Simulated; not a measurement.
CoGe:

```
CELL_PARAMETERS angstrom
4.57947 0.00000 0.00000
0.00000 4.57947 0.00000
0.00000 0.00000 4.57947
ATOMIC_POSITIONS crystal
Ge 0.16019 0.33981 0.66019
Ge 0.33981 0.66019 0.16019
Ge 0.66019 0.16019 0.33981
Ge 0.83981 0.83981 0.83981
Co 0.86317 0.63683 0.36317
Co 0.63683 0.36317 0.86317
Co 0.36317 0.86317 0.63683
Co 0.13683 0.13683 0.13683
```

The cell is a database's computed one.

Base run:

```yaml
Program: an electronic-structure code
Functional: PBEsol
Potentials_or_basis: built-in PAW
Cutoff: "420 eV (not typed: the program's choice for these potentials)"
k_mesh: 5 × 5 × 5
Occupations: fermi-dirac, width 0.05 eV
Spin: collinear spin, ferromagnetic start
Starting_moments: "[0.0, 0.0, 0.0, 0.0, 1.5, 1.5, 1.5, 1.5] μB"
Fixed_moment: 6 μB
```

Its results: pressure 11.7 GPa; site moments Ge +0.06; Co +1.38 μB; largest force 0.311 eV/Å.

Task: After a change of settings the same cell gave: pressure 28.1 GPa; site moments Ge +0.20; Co +2.05 μB; largest force 0.670 eV/Å. Which change was it?
A. fixed moment from 6 μB to 12 μB; moments at the start from [0.0, 0.0, 0.0, 0.0, 1.5, 1.5, 1.5, 1.5] to [0.0, 0.0, 0.0, 0.0, 3.0, 3.0, 3.0, 3.0]
B. fixed moment from 6 μB to 10 μB; moments at the start from [0.0, 0.0, 0.0, 0.0, 1.5, 1.5, 1.5, 1.5] to [0.0, 0.0, 0.0, 0.0, 2.5, 2.5, 2.5, 2.5]
C. fixed moment from 6 μB to 2 μB; moments at the start from [0.0, 0.0, 0.0, 0.0, 1.5, 1.5, 1.5, 1.5] to [0.0, 0.0, 0.0, 0.0, 0.5, 0.5, 0.5, 0.5]
D. fixed moment from 6 μB to 4 μB; moments at the start from [0.0, 0.0, 0.0, 0.0, 1.5, 1.5, 1.5, 1.5] to [0.0, 0.0, 0.0, 0.0, 1.0, 1.0, 1.0, 1.0]

Result: B.

Caveats: the total moment is fixed, so each spin has its own Fermi level; the PAW data sets come from PBE, with cores solved anew for the run's functional, which leaves a small shift of forces and pressure; the thresholds are loose for stress; the pressure on the cell as given is tens of GPa (some runs).

Run times: 7 timed runs behind this (PBEsol single point; inputs of 8 atoms) took 4.9 to 7.9 s of wall time each (median 5.4 s), on 4 threads of Arm Neoverse V2. Launch command: `dft run input.yaml --threads 4 --pin off --max-ram 11264MiB --backend cpu --events-out ev --progress --plain --runs-dir out`. The hosts were shared with other jobs. The program was a development build.
